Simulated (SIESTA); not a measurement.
Runs of SIESTA 5.4.2 on Fe. It takes space group Fmmm (No. 69, orthorhombic). Conventional cell: a = 2.997 Å, b = 3.883 Å, c = 3.930 Å, α = 90.00°, β = 90.00°, γ = 90.00°. Around Fe (site symmetry mmm) lie 12 Fe at 2.45 to 2.76 Å. 

```tsv
fixed moment (μB)	pressure (GPa)	moment (μB)
2.0	-5.0	2.00
4.0	68.1	4.00
3.0	(a)	3.00
1.0	-16.0	1.00
```

Alike in all rows: task single point; level PBE; potentials or basis PseudoDojo 0.4 standard (PBE files), DZP (energy shift 0.003 Ry; two zetas on semicore shells); spin collinear, ferromagnetic start; cell as given; k mesh 13 × 13 × 13; smearing fermi-dirac 0.05 eV; grid cutoff 800 Ry; energy shift 0.003 Ry.

Fill in the values left out.

(a) 21.5.

Caveats: short orbitals over semicore shells can move pressures by several GPa; the basis of atomic orbitals isn't converged, which shifts pressures, moduli and gaps; the total moment is fixed, so each spin has its own Fermi level; the pressure on the cell as given is tens of GPa (some runs); the moment is held away from its start (some runs).

Run times: 4 timed runs behind this (PBE single point) took 55 to 93 s of wall time each, on one thread of Intel Xeon Platinum 8488C (Sapphire Rapids). Launch command of the longest: `siesta Fe.fdf > Fe.out 2>&1`. The hosts were shared with other jobs, which can slow a run.
